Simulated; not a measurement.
# Si3Mo5 — 97Mo nuclear quadrupole resonance

Cell: a Materials Project structure (computed, not necessarily an observed phase) whose atoms were relaxed with PBE, the cell held.

Space group I4/mcm (No. 140); a = 9.6460, c = 4.8971 Å.

| site | Wyckoff | site symmetry | x | y | z |
| --- | --- | --- | --- | --- | --- |
| Si1 | 8h | m.2m | 0.1674 | 0.3326 | 0.0000 |
| Si5 | 4a | 422 | 0.0000 | 0.0000 | 0.2500 |
| Mo7 | 16k | m.. | 0.7242 | 0.4234 | 0.0000 |
| Mo15 | 4b | -42m | 0.5000 | 0.0000 | 0.7500 |

One atom of each set is listed; the run and its k-mesh use a cell of 16 atoms with edges of 7.25, 7.25, 7.25 Å.

Level of theory: DFT, PBE, plane waves and PAW (field gradients read without the response of the frozen cores, which leaves them typically 4 to 6 % off), scalar-relativistic, 420 eV cutoff, Γ-centred 8×8×8 k-points, Fermi–Dirac smearing 0.05 eV.

97Mo: I = 5/2, Q = 255.0 mb (year-2017 value). Static lattice, zero field.

Sites with a gradient: Mo7 (8 atoms; 6 Si at 2.53–2.80 Å, 9 Mo at 2.72–3.23 Å); Mo15 (2 atoms; 10 Mo at 2.45–3.02 Å, 4 Si at 2.59 Å).

Problem. The simulated spectrum has lines at 1.13, 2.25, 6.08, 6.67, 12.8 MHz. Sort them into the sets that belong together, and say which site each set most likely comes from.

Solution. For I = 5/2 and η = 0 the lines are 3|C_Q|/20 and twice that; η pulls their ratio below 2. At large η the states mix, and weaker lines appear at sums of the main ones; lines under 5 % of the strongest are left out. Mo7: 6.08, 6.67, 12.8 MHz (|C_Q| = 24.8 MHz, η = 0.89). Mo15: 1.13, 2.25 MHz (|C_Q| = 7.50 MHz, η = 0.00).

The sites follow from the calculation. An axis of threefold or higher order runs through Mo15, so V_zz lies along it and η is zero.

With no gap above 0.1 eV, as in a metal, the gradients can converge slowly in k. Without spin–orbit coupling (the program notes it for Mo) the gradients can shift by some per cent, and by up to a factor of two, as the program warns.

Timing: the run behind this (16 atoms in its input) took 80 s on one thread of Intel Xeon 6975P-C (Granite Rapids), with a peak memory of 1.3 GiB. Launch command: `dft run input.yaml --threads 1 --pin off --max-ram 3072MiB --backend cpu --events-out ev --progress --plain --runs-dir out`. The host was shared, and the program was a development build.
